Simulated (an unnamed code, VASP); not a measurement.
This is a calculation of Ba2TiO4 for the unnamed code.

The input input.yaml:

```yaml
crystal:
  lattice:
    - [4.0084249805, 0.0, 0.0]
    - [0.0, 4.0084249805, 0.0]
    - [0.0, 0.0, 8.8463523716]
  atoms:
    - { symbol: Ba, position: [0.0, 0.0, 0.274429] }
    - { symbol: Ba, position: [0.0, 0.0, 0.725571] }
    - { symbol: Ti, position: [0.5, 0.5, 0.5] }
    - { symbol: O, position: [0.5, 0.0, 0.5] }
    - { symbol: O, position: [0.5, 0.5, 0.273383] }
    - { symbol: O, position: [0.5, 0.5, 0.726617] }
    - { symbol: O, position: [0.0, 0.5, 0.5] }
hamiltonian:
  xc: pbe
  pseudopotentials: { kind: paw }
kpoints:
  mp_grid: { grid: [7, 7, 3] }
scf:
  occupations: { method: fermi_dirac, width: 0.05 }
output:
  forces: true
  stress: true
  eigenvalues: true
```

Potentials or basis: unnamed-code PAW.

Command:

```bash
$ dft run input.yaml --threads 4 --pin off --max-ram 10240MiB --backend cpu --events-out ev --progress --plain --runs-dir out
```

**Question.** Translate it to VASP 6.6.1. Potentials there: VASP PAW PBE potentials, release 64 (Ba_sv, Ti_sv, O).

**Answer.** As run (the cutoff follows the program's own potentials):

The input INCAR:

```
SYSTEM = Ba2TiO4
  ALGO = Normal
  EDIFF = 1E-7
  ENCUT = 520
  GGA = PE
  ISIF = 2
  ISMEAR = -1
  LASPH = .TRUE.
  LCHARG = .FALSE.
  LREAL = .FALSE.
  LWAVE = .FALSE.
  NBANDS = 37
  NELM = 60
  PREC = Accurate
  SIGMA = 0.05
```

The input KPOINTS:

```
k-points
0
G
  7 7 3
  0 0 0
```

File POSCAR:

```
Ba2TiO4
1.0
    4.0084249805      0.0000000000      0.0000000000
    0.0000000000      4.0084249805      0.0000000000
    0.0000000000      0.0000000000      8.8463523716
Ba Ti O
2 1 4
Direct
    0.0000000000      0.0000000000      0.2744290000
    0.0000000000      0.0000000000      0.7255710000
    0.5000000000      0.5000000000      0.5000000000
    0.5000000000      0.0000000000      0.5000000000
    0.5000000000      0.5000000000      0.2733830000
    0.5000000000      0.5000000000      0.7266170000
    0.0000000000      0.5000000000      0.5000000000
```

Potentials or basis: VASP PAW PBE potentials, release 64 (Ba_sv, Ti_sv, O).

The run is started by

```bash
$ cat potpaw_PBE.64/Ba_sv/POTCAR potpaw_PBE.64/Ti_sv/POTCAR potpaw_PBE.64/O/POTCAR > POTCAR
$ mpirun -np 1 vasp_std > vasp.out
```

Both were run:

|  | VASP | unnamed code | unnamed code less VASP |
| --- | --- | --- | --- |
| gap on the k mesh at the Fermi level (eV) | 1.89 | 1.91 | +0.019 |
| least direct gap on the mesh (eV) | 1.94 | 1.98 | +0.041 |
| pressure (GPa) | -1.9 | -3.0 | -1.14 |
| largest component of the traceless stress (GPa) | 0.40 | 0.71 | +0.310 |
| rms of the force components (eV/Å) | 0.102 | 0.147 | +0.0453 |

Atom by atom the forces differ by 0.049 eV/Å (rms over components).

Caveats: spin-orbit coupling is left out, which moves the levels of the heavy elements; an odd mesh through Γ misses points on the zone boundary, where band edges often lie (VASP); odd divisions of the mesh miss points on the zone boundary, where band edges often lie, so the gap on the mesh can be too wide (unnamed code); the pressure holds a Pulay correction of +0.3 GPa for the finite cutoff (unnamed code).

Cost of the runs:

- unnamed code: 1.1 s of wall time on 4 threads of an Intel Xeon Platinum 8488C (Sapphire Rapids), started by `dft run input.yaml --threads 4 --pin off --max-ram 10240MiB --backend cpu --events-out ev --progress --plain --runs-dir out`.

Each run was timed once on a shared host, so it is rough. A run may also have computed things that aren't shown. The unnamed code was a development build.
